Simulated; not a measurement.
# MoPt (P-6m2): further runs

One crystal, MoPt, is run at these levels: PBEsol; tasks: relaxation of cell and atoms.

Everything below comes from runs of the program. Logs are shortened: lines on timing, memory, paths and dates and some standing lists are left out, and cuts for length are marked.

**1. The structure**

The structure is hexagonal, space group P-6m2 (No. 187). Conventional cell: a = 2.821 Å, b = 2.821 Å, c = 4.527 Å, α = 90.00°, β = 90.00°, γ = 120.00°. Pt (site symmetry -6m2) is surrounded by 6 Mo at 2.79 Å and 6 Pt at 2.82 Å. Mo (site symmetry -6m2) is surrounded by 6 Pt at 2.79 Å and 6 Mo at 2.82 Å.

The cell comes from a database or a generator and needn't be the stable form of this composition.

**2. Relaxation of cell and atoms, PBEsol**

The input, input.yaml:

```yaml
crystal:
  lattice:
    - [2.8214747274, 0.0, 0.0]
    - [-1.4107373637, 2.44346879, 0.0]
    - [0.0, 0.0, 4.527088]
  atoms:
    - { symbol: Pt, position: [0.3333333333, 0.6666666667, 0.5] }
    - { symbol: Mo, position: [0.6666666667, 0.3333333333, 0.0] }
kpoints:
  mp_grid: { grid: [11, 11, 6] }
scf:
  occupations: { method: fermi_dirac, width: 0.05 }
hamiltonian:
  xc: pbesol
  pseudopotentials: { kind: all_electron, lapw: { basis_error: 0.001 } }
output:
  forces: true
  stress: true
relax:
  f_tol: 0.005
  max_steps: 60
  cell: {}
```

Potentials or basis: all-electron LAPW, scalar-relativistic.

Run with:

```
> dft run input.yaml --threads 1 --pin off --max-ram 3072MiB --backend cpu --events-out ev --progress --plain --runs-dir out
```

Output:

```text
Warning: RAYON_NUM_THREADS=1 ignored (pool sized by the plan → 1); use --threads N
The last accepted step is kept in <dir> (removed where the run ends without a failure and the disk answers)
LAPW: plane waves up to 8.553 Å⁻¹, error target 1.0e-3 eV per atom; small_component_spin mean_spin; Mo in spheres of 1.337 Å, 30 of its electrons in bands, Dirac shells []; Pt in spheres of 1.368 Å, 42 of its electrons in bands, Dirac shells [] (how accurate: hamiltonian.pseudopotentials.lapw.basis_error, Limitations)
Engine: dft, aarch64-unknown-linux-gnu
Pseudopotentials: kind: all_electron
Pseudopotential: Pt, LAPW, valence charge 42, lapw/all_electron/scalar/gaussian/Pt, Koelling and Harmon's equation, gaussian nucleus
Pseudopotential: Mo, LAPW, valence charge 30, lapw/all_electron/scalar/gaussian/Mo, Koelling and Harmon's equation, gaussian nucleus
Functional definition: PBEsol
  exchange = pbesol_x
  correlation = pbesol_c
Crystal: 2 atoms, lattice volume = 31.211 Å³
Basis set: ecut = 278.72307833610876 eV, 313 PW (Γ), exchange–correlation at level 2
Bands: 44, of which v1, the nominal top of the filled ones, is band 36 counted from 1 (35 counted from 0)
Symmetry: 12 space group operations
Space group: P-6m2 (ITA 187), of the structure as read, at distance tolerance 3.1e-5 Å
k-points: 64 of 726 (time reversal used)
Non-local potential: Pt, projectors of the file, none
Non-local potential: Mo, projectors of the file, none
Initial density: superposition of atomic densities (chi_scale 0.1, normalization cell, long waves kept (reshape's long-wave potential 0.00 eV rms))
Initial wavefunctions: plane waves of lowest kinetic energy (no species holds an atomic orbital)
Functional: x = pbesol(κ = 0.804, μ = 0.12345679012345678), c = pbesol(β = 0.046)
iter 1 solved again at ethr=3.00e-3 eV; its pass at ethr=1.00e-1 eV (dr2=2.16e0 eV) is discarded
SCF iter   1: F=—  HF=-610939.242030 eV  |F-HF|=—  |Δ(HF+E_count)|=         —  Δρ=6.26e-2  dr2=2.16e0  ethr=3.00e-3  ⟨swp⟩=2.0  Hψ=17052  notcnv=0
preconditioner: auto → Kerker (q_TF=auto, 3.136 Å⁻¹)  [metal: Δε(μ)=0.074 eV  Ē_g=10.883 eV  σ=0.050 eV  W_gap=0.34  n_scr=22 (ndim 8)  ℏωp=26.6 eV  f_vac=0.000  D(μ)=1.62/eV (n_scr^D=22)]
SCF iter   2: F=—  HF=-610938.495969 eV  |F-HF|=—  |Δ(HF+E_count)|=   7.46e-1  Δρ=4.88e-2  dr2=1.66e0  ethr=3.00e-3  ⟨swp⟩=2.2  Hψ=8193  notcnv=0
SCF iter   3: F=—  HF=-610937.864001 eV  |F-HF|=—  |Δ(HF+E_count)|=   6.32e-1  Δρ=2.15e-2  dr2=2.59e-1  ethr=2.30e-3  ⟨swp⟩=2.0  Hψ=7876  notcnv=0
SCF iter   4: F=—  HF=-610937.810751 eV  |F-HF|=—  |Δ(HF+E_count)|=         —  Δρ=1.26e-2  dr2=6.34e-2  ethr=3.59e-4  ⟨swp⟩=2.0  Hψ=8271  notcnv=0
the basis was enlarged: its passes take 485.2 KiB over the memory plan, 1 of 1 planned eigensolver slots
SCF iter   5: F=—  HF=-610937.800807 eV  |F-HF|=—  |Δ(HF+E_count)|=   9.94e-3  Δρ=4.71e-3  dr2=1.16e-2  ethr=8.80e-5  ⟨swp⟩=2.0  Hψ=8264  notcnv=0
iter 6 solved again at ethr=1.57e-6 eV; its pass at ethr=1.61e-5 eV (dr2=1.13e-3 eV) is discarded
SCF iter   6: F=—  HF=-610937.799708 eV  |F-HF|=—  |Δ(HF+E_count)|=   1.10e-3  Δρ=1.62e-3  dr2=1.13e-3  ethr=1.57e-6  ⟨swp⟩=2.0  Hψ=13994  notcnv=0
SCF iter   7: F=—  HF=-610937.799474 eV  |F-HF|=—  |Δ(HF+E_count)|=   2.34e-4  Δρ=8.61e-4  dr2=4.94e-4  ethr=1.57e-6  ⟨swp⟩=2.0  Hψ=8222  notcnv=0
SCF iter   8: F=—  HF=-610937.799411 eV  |F-HF|=—  |Δ(HF+E_count)|=   6.32e-5  Δρ=3.42e-4  dr2=7.82e-5  ethr=6.86e-7  ⟨swp⟩=2.0  Hψ=8222  notcnv=0
SCF iter   9: F=—  HF=-610937.799401 eV  |F-HF|=—  |Δ(HF+E_count)|=   9.98e-6  Δρ=1.14e-4  dr2=7.85e-6  ethr=1.09e-7  ⟨swp⟩=2.0  Hψ=8222  notcnv=0
SCF iter  10: F=—  HF=-610937.799400 eV  |F-HF|=—  |Δ(HF+E_count)|=   8.32e-7  Δρ=4.43e-5  dr2=2.19e-6  ethr=1.09e-8  ⟨swp⟩=2.0  Hψ=8222  notcnv=0
SCF iter  11: F=—  HF=-610937.799400 eV  |F-HF|=—  |Δ(HF+E_count)|=   3.42e-7  Δρ=1.59e-5  dr2=1.99e-7  ethr=3.04e-9  ⟨swp⟩=2.0  Hψ=8222  notcnv=0
SCF iter  12: F=-610937.799400 eV  HF=-610937.799400 eV  |F-HF|=4.48e-8  |Δ(HF+E_count)|=   1.84e-8  Δρ=6.73e-6  dr2=1.36e-8  ethr=2.76e-10  ⟨swp⟩=2.0  Hψ=8222  notcnv=0
SCF 1 converged in 12 iterations: F = -610937.799400 eV  dr2 = 1.36e-8
relax step   1: F+E_penalty+E_count = -610937.79939992 eV  Δ(F+E_penalty+E_count) = +0.000e0 eV  max|allowed force component| = 5.551e-17 eV/Å  Δτ_max = 0.0000 Å  P = -10.882 GPa  Ω = 31.211 Å³  (12 SCF iters, accepted)
Crystal: 2 atoms, lattice volume = 27.301 Å³
Basis set: ecut = 304.7348116614576 eV, 313 PW (Γ), exchange–correlation at level 2
Initial density: handed on by an earlier stage of this run
Initial wavefunctions: those handed on with the density
iter 1 solved again at ethr=5.51e-4 eV; its pass at ethr=1.00e-1 eV (dr2=3.97e-1 eV) is discarded
SCF iter   1: F=—  HF=-610937.656982 eV  |F-HF|=—  |Δ(HF+E_count)|=         —  Δρ=2.05e-2  dr2=3.96e-1  ethr=5.51e-4  ⟨swp⟩=3.0  Hψ=13791  notcnv=0
preconditioner: auto → Kerker (q_TF=auto, 3.207 Å⁻¹)  [metal: Δε(μ)=0.041 eV  Ē_g=12.356 eV  σ=0.050 eV  W_gap=0.20  n_scr=22 (ndim 8)  ℏωp=28.4 eV  f_vac=0.000  D(μ)=1.76/eV (n_scr^D=22)]
SCF iter   2: F=—  HF=-610937.628834 eV  |F-HF|=—  |Δ(HF+E_count)|=   2.81e-2  Δρ=1.15e-2  dr2=8.32e-2  ethr=5.51e-4  ⟨swp⟩=2.1  Hψ=8135  notcnv=0
SCF iter   3: F=—  HF=-610937.588553 eV  |F-HF|=—  |Δ(HF+E_count)|=   4.03e-2  Δρ=4.20e-3  dr2=1.97e-2  ethr=1.16e-4  ⟨swp⟩=2.0  Hψ=8444  notcnv=0
SCF iter   4: F=—  HF=-610937.586150 eV  |F-HF|=—  |Δ(HF+E_count)|=   2.40e-3  Δρ=2.48e-3  dr2=7.07e-3  ethr=2.74e-5  ⟨swp⟩=2.0  Hψ=8024  notcnv=0
iter 5 solved again at ethr=8.57e-8 eV; its pass at ethr=9.82e-6 eV (dr2=6.17e-5 eV) is discarded
SCF iter   5: F=—  HF=-610937.584960 eV  |F-HF|=—  |Δ(HF+E_count)|=   1.19e-3  Δρ=4.85e-4  dr2=6.17e-5  ethr=8.57e-8  ⟨swp⟩=2.0  Hψ=13877  notcnv=0
SCF iter   6: F=—  HF=-610937.584907 eV  |F-HF|=—  |Δ(HF+E_count)|=   5.31e-5  Δρ=3.59e-4  dr2=7.17e-5  ethr=8.57e-8  ⟨swp⟩=3.0  Hψ=8545  notcnv=0
SCF iter   7: F=—  HF=-610937.584886 eV  |F-HF|=—  |Δ(HF+E_count)|=   2.06e-5  Δρ=7.13e-5  dr2=3.28e-6  ethr=8.57e-8  ⟨swp⟩=2.0  Hψ=8158  notcnv=0
SCF iter   8: F=—  HF=-610937.584886 eV  |F-HF|=—  |Δ(HF+E_count)|=   3.79e-7  Δρ=4.02e-5  dr2=1.44e-6  ethr=4.56e-9  ⟨swp⟩=2.0  Hψ=8158  notcnv=0
SCF iter   9: F=-610937.584886 eV  HF=-610937.584886 eV  |F-HF|=1.23e-7  |Δ(HF+E_count)|=   2.49e-7  Δρ=1.00e-5  dr2=8.31e-8  ethr=2.00e-9  ⟨swp⟩=2.0  Hψ=8158  notcnv=0
SCF 2 converged in 9 iterations: F = -610937.584886 eV  dr2 = 8.31e-8
relax step   2: F+E_penalty+E_count = -610937.58488574 eV  Δ(F+E_penalty+E_count) = +2.145e-1 eV  max|allowed force component| = 4.626e-17 eV/Å  Δτ_max = 0.0000 Å  P = +34.095 GPa  Ω = 27.301 Å³  (9 SCF iters, rejected (line search))
Crystal: 2 atoms, lattice volume = 30.165 Å³
Basis set: ecut = 285.1299363398834 eV, 313 PW (Γ), exchange–correlation at level 2
iter 1 solved again at ethr=2.24e-4 eV; its pass at ethr=1.00e-1 eV (dr2=1.62e-1 eV) is discarded
SCF iter   1: F=—  HF=-610937.879480 eV  |F-HF|=—  |Δ(HF+E_count)|=         —  Δρ=1.24e-2  dr2=1.61e-1  ethr=2.24e-4  ⟨swp⟩=3.0  Hψ=13685  notcnv=0
preconditioner: auto → Kerker (q_TF=auto, 3.154 Å⁻¹)  [metal: Δε(μ)=0.036 eV  Ē_g=11.445 eV  σ=0.050 eV  W_gap=0.17  n_scr=22 (ndim 8)  ℏωp=27.0 eV  f_vac=0.000  D(μ)=0.99/eV (n_scr^D=2)]
SCF iter   2: F=—  HF=-610937.860774 eV  |F-HF|=—  |Δ(HF+E_count)|=   1.87e-2  Δρ=7.18e-3  dr2=3.59e-2  ethr=2.24e-4  ⟨swp⟩=2.0  Hψ=8135  notcnv=0
SCF iter   3: F=—  HF=-610937.845991 eV  |F-HF|=—  |Δ(HF+E_count)|=   1.48e-2  Δρ=4.09e-3  dr2=2.10e-2  ethr=4.98e-5  ⟨swp⟩=2.0  Hψ=8271  notcnv=0
SCF iter   4: F=—  HF=-610937.843598 eV  |F-HF|=—  |Δ(HF+E_count)|=   2.39e-3  Δρ=2.11e-3  dr2=6.00e-3  ethr=2.92e-5  ⟨swp⟩=2.0  Hψ=7618  notcnv=0
iter 5 solved again at ethr=4.28e-8 eV; its pass at ethr=8.34e-6 eV (dr2=3.08e-5 eV) is discarded
SCF iter   5: F=—  HF=-610937.842632 eV  |F-HF|=—  |Δ(HF+E_count)|=   9.66e-4  Δρ=4.18e-4  dr2=3.09e-5  ethr=4.28e-8  ⟨swp⟩=2.0  Hψ=13936  notcnv=0
SCF iter   6: F=—  HF=-610937.842570 eV  |F-HF|=—  |Δ(HF+E_count)|=   6.20e-5  Δρ=2.27e-4  dr2=2.36e-5  ethr=4.28e-8  ⟨swp⟩=3.0  Hψ=8580  notcnv=0
SCF iter   7: F=—  HF=-610937.842555 eV  |F-HF|=—  |Δ(HF+E_count)|=   1.51e-5  Δρ=5.31e-5  dr2=1.75e-6  ethr=3.28e-8  ⟨swp⟩=2.0  Hψ=8206  notcnv=0
SCF iter   8: F=—  HF=-610937.842555 eV  |F-HF|=—  |Δ(HF+E_count)|=   1.66e-7  Δρ=2.83e-5  dr2=7.39e-7  ethr=2.44e-9  ⟨swp⟩=2.0  Hψ=8206  notcnv=0
SCF iter   9: F=-610937.842554 eV  HF=-610937.842554 eV  |F-HF|=5.24e-9  |Δ(HF+E_count)|=   1.25e-7  Δρ=4.49e-6  dr2=6.67e-9  ethr=1.03e-9  ⟨swp⟩=2.0  Hψ=8206  notcnv=0
SCF 3 converged in 9 iterations: F = -610937.842554 eV  dr2 = 6.67e-9
relax step   3: F+E_penalty+E_count = -610937.84255446 eV  Δ(F+E_penalty+E_count) = -4.315e-2 eV  max|allowed force component| = 4.626e-18 eV/Å  Δτ_max = 0.0000 Å  P = -1.956 GPa  Ω = 30.165 Å³  (9 SCF iters, accepted)
Crystal: 2 atoms, lattice volume = 29.964 Å³
Basis set: ecut = 286.4039695850906 eV, 313 PW (Γ), exchange–correlation at level 2
iter 1 solved again at ethr=1.34e-6 eV; its pass at ethr=1.00e-1 eV (dr2=9.64e-4 eV) is discarded
SCF iter   1: F=—  HF=-610937.844052 eV  |F-HF|=—  |Δ(HF+E_count)|=         —  Δρ=9.40e-4  dr2=9.51e-4  ethr=1.34e-6  ⟨swp⟩=3.7  Hψ=13626  notcnv=0
preconditioner: auto → Kerker (q_TF=auto, 3.158 Å⁻¹)  [metal: Δε(μ)=0.022 eV  Ē_g=11.426 eV  σ=0.050 eV  W_gap=0.11  n_scr=22 (ndim 8)  ℏωp=27.1 eV  f_vac=0.000  D(μ)=1.29/eV (n_scr^D=8)]
SCF iter   2: F=—  HF=-610937.843983 eV  |F-HF|=—  |Δ(HF+E_count)|=   6.83e-5  Δρ=6.04e-4  dr2=2.53e-4  ethr=1.32e-6  ⟨swp⟩=2.0  Hψ=8201  notcnv=0
SCF iter   3: F=—  HF=-610937.843877 eV  |F-HF|=—  |Δ(HF+E_count)|=   1.07e-4  Δρ=2.40e-4  dr2=6.98e-5  ethr=3.51e-7  ⟨swp⟩=2.0  Hψ=8201  notcnv=0
SCF iter   4: F=—  HF=-610937.843868 eV  |F-HF|=—  |Δ(HF+E_count)|=   8.68e-6  Δρ=1.38e-4  dr2=2.27e-5  ethr=9.69e-8  ⟨swp⟩=2.0  Hψ=8201  notcnv=0
iter 5 solved again at ethr=2.59e-10 eV; its pass at ethr=3.16e-8 eV (dr2=1.87e-7 eV) is discarded
SCF iter   5: F=—  HF=-610937.843864 eV  |F-HF|=—  |Δ(HF+E_count)|=   4.11e-6  Δρ=3.19e-5  dr2=1.87e-7  ethr=2.59e-10  ⟨swp⟩=2.0  Hψ=13930  notcnv=0
SCF iter   6: F=—  HF=-610937.843863 eV  |F-HF|=—  |Δ(HF+E_count)|=   3.69e-7  Δρ=1.51e-5  dr2=1.07e-7  ethr=2.59e-10  ⟨swp⟩=3.0  Hψ=8388  notcnv=0
SCF iter   7: F=-610937.843863 eV  HF=-610937.843863 eV  |F-HF|=3.33e-8  |Δ(HF+E_count)|=   3.67e-8  Δρ=5.52e-6  dr2=2.49e-8  ethr=1.49e-10  ⟨swp⟩=2.0  Hψ=8201  notcnv=0
SCF 4 converged in 7 iterations: F = -610937.843863 eV  dr2 = 2.49e-8
relax step   4: F+E_penalty+E_count = -610937.84386334 eV  Δ(F+E_penalty+E_count) = -1.309e-3 eV  max|allowed force component| = 6.476e-17 eV/Å  Δτ_max = 0.0000 Å  P = -0.035 GPa  Ω = 29.964 Å³  (7 SCF iters, accepted)
Crystal: 2 atoms, lattice volume = 29.959 Å³
Basis set: ecut = 286.43261670714105 eV, 313 PW (Γ), exchange–correlation at level 2
iter 1 solved again at ethr=2.75e-9 eV; its pass at ethr=1.00e-1 eV (dr2=1.98e-6 eV) is discarded
SCF iter   1: F=—  HF=-610937.843867 eV  |F-HF|=—  |Δ(HF+E_count)|=         —  Δρ=4.51e-5  dr2=1.98e-6  ethr=2.75e-9  ⟨swp⟩=4.1  Hψ=14352  notcnv=0
preconditioner: auto → Kerker (q_TF=auto, 3.158 Å⁻¹)  [metal: Δε(μ)=0.064 eV  Ē_g=11.426 eV  σ=0.050 eV  W_gap=0.29  n_scr=22 (ndim 8)  ℏωp=27.1 eV  f_vac=0.000  D(μ)=1.25/eV (n_scr^D=8)]
SCF iter   2: F=—  HF=-610937.843867 eV  |F-HF|=—  |Δ(HF+E_count)|=   1.91e-7  Δρ=2.85e-5  dr2=3.48e-7  ethr=2.75e-9  ⟨swp⟩=2.0  Hψ=8201  notcnv=0
SCF iter   3: F=—  HF=-610937.843866 eV  |F-HF|=—  |Δ(HF+E_count)|=   1.33e-7  Δρ=2.08e-5  dr2=3.75e-7  ethr=4.83e-10  ⟨swp⟩=2.0  Hψ=8201  notcnv=0
SCF iter   4: F=-610937.843866 eV  HF=-610937.843866 eV  |F-HF|=4.78e-8  |Δ(HF+E_count)|=   6.58e-8  Δρ=9.78e-6  dr2=6.57e-8  ethr=4.83e-10  ⟨swp⟩=2.0  Hψ=8201  notcnv=0
SCF 5 converged in 4 iterations: F = -610937.843866 eV  dr2 = 6.57e-8
relax step   5: F+E_penalty+E_count = -610937.84386633 eV  Δ(F+E_penalty+E_count) = -2.990e-6 eV  max|allowed force component| = 5.551e-17 eV/Å  Δτ_max = 0.0000 Å  P = +0.006 GPa  Ω = 29.959 Å³  (4 SCF iters, accepted)
iter 1 solved again at ethr=1.59e-10 eV; its pass at ethr=1.00e-1 eV (dr2=1.14e-7 eV) is discarded
SCF iter   1: F=—  HF=-610937.843868 eV  |F-HF|=—  |Δ(HF+E_count)|=         —  Δρ=9.53e-6  dr2=5.82e-8  ethr=1.59e-10  ⟨swp⟩=6.9  Hψ=18783  notcnv=0  reapply=10
SCF iter   2: F=-610937.843868 eV  HF=-610937.843868 eV  |F-HF|=3.10e-8  |Δ(HF+E_count)|=  3.49e-10  Δρ=7.19e-6  dr2=4.06e-8  ethr=8.09e-11  ⟨swp⟩=2.0  Hψ=8201  notcnv=0
SCF 6 converged in 2 iterations: F = -610937.843868 eV  dr2 = 4.06e-8
relax step   6: F+E_penalty+E_count = -610937.84386786 eV  Δ(F+E_penalty+E_count) = -1.531e-6 eV  max|allowed force component| = 6.476e-17 eV/Å  Δτ_max = 0.0000 Å  P = +0.006 GPa  Ω = 29.959 Å³  stress off target by 2.86e-2 GPa  SCF on the basis re-selected at this cell (its energy is not comparable with the rows above)  (2 SCF iters)
basis re-selected at this cell: Δ(F+E_penalty+E_count) = -1.531e-6 eV, ΔP = +0.000 GPa vs the last step (what re-selecting the basis moved, after the strain that the cell walked since its last selection, with what the two solves' SCF thresholds leave and, on support functions, any second-order correction that the steps lacked; it is no measure of the basis error at this ecutwfc). This SCF's stress stands 2.86e-2 GPa from its target on what of the cell is left free (relax.cell.stress_tol is 5.00e-2 GPa) and its largest allowed force component is 6.48e-17 eV/Å (relax.f_tol is 5.00e-3 eV/Å): within both
SCF converged after 2 iterations
Free energy (F): -610937.843868 eV
Harris-Foulkes:  -610937.843868 eV  (|F-HF|=3.10e-8)
Internal energy: -610937.833427 eV  (E = F + TS)
E sigma→0 (E₀):  -610937.838647 eV
Entropy (-TS):   -0.010441 eV (-5.221 meV/atom)
Fermi energy:    26.937429 eV
--- Per-component energies (eV) ---
  E_band       = -7386.403139
  E_kinetic    = 682787.368354
  E_xc         = -12865.776773
  E_electrostatic = -1280859.425008  (all electrons and nuclei)
  E_smearing   = -0.010441  (= −TS)
  E_closure    = 0.000000  (closes the sum)
  E_atoms      = -610918.734528  (free atoms, spherical and without spin; not in F)
  Σ components = -610937.843868   (vs F -610937.843868, Δ=0.00e0)
  Basis errors (estimates in eV, not in F): energy 2.0e-4 per atom: plane waves 1.7e-4 (9.0e-5 summed), levels above the bands 5.8e-106, relativity 4.3e-8, radial functions 3.3e-5, core shells 4.5e-7; eigenvalues (radial functions only) 2.1e-6; not estimated: angular momenta, meshes, grids; target (lapw.basis_error) 1.0e-3; muffin-tin radii Mo 1.319 Å, Pt 1.350 Å
--- Forces (eV/Å), atoms counted from 1 ---
  atom   1  Pt     0.00000000     0.00000000     0.00000000
  atom   2  Mo    -0.00000000    -0.00000000     0.00000000
  max |Σ_I F_I| component: 1.85e-17 eV/Å
--- Stress (GPa, compression-positive) ---
       -0.005568       0.000000       0.000000
        0.000000      -0.005568       0.000000
        0.000000       0.000000       0.028592
  P = ⅓ Tr σ = 0.0058 GPa (0.058 kbar)
--- Relaxed structure (5 steps of the walk, 4 accepted, 1 SCFs on fresh bases) ---
  F+E_penalty+E_count = -610937.84386786 eV   max|allowed force component| = 6.476e-17 eV/Å   (the final SCF, on the basis selected at the relaxed cell)
  cell:  # Å, volume = 29.9590 Å³
    - [2.7785118660809895, -1.8409616487937933e-33, 0.0]
    - [-1.3892559330404948, 2.4062618607426427, 0.0]
    - [0.0, 0.0, 4.480974196731508]
  atoms:
    - { symbol: Pt, position: [0.3333333333333333, 0.6666666666666666, 0.5] }
    - { symbol: Mo, position: [0.6666666666666667, 0.33333333333333326, 0.0] }
```

Run time: 3.5 min. Hardware: 1 thread of Arm Neoverse V2, shared host; peak memory 0.42 GiB.

What came out:

* Free energy: -610937.8439 eV
* Relaxed volume: 14.98 Å³/atom
* Relaxed cell: a = 2.779 Å, b = 2.779 Å, c = 4.481 Å, α = 90.00°, β = 90.00°, γ = 120.00°
* Space group after relaxing (to 0.05 Å): P-6m2 (No. 187)
* Energy gained by relaxing: 22.2 meV/atom
* Ionic steps: 5
* Pressure after relaxing: 0.0 GPa

Step by step:
```csv
step,energy change (eV),largest force (eV/Å),volume (Å³)
1,0.0000,0.0000,31.21
2,-0.0432,0.0000,30.16
3,-0.0445,0.0000,29.96
4,-0.0445,0.0000,29.96
5,-0.0445,0.0000,29.96
```

Final structure:
```xyz
2
Lattice="2.7785 0.0000 0.0000 -1.3893 2.4063 0.0000 0.0000 0.0000 4.4810" Properties=species:S:1:pos:R:3 pbc="T T T"
Pt    0.0000    1.6042    2.2405
Mo    1.3893    0.8021    0.0000
```

The run has no spin-orbit coupling, so splittings on Pt are missing.

(Continued in part 2 of 2.)
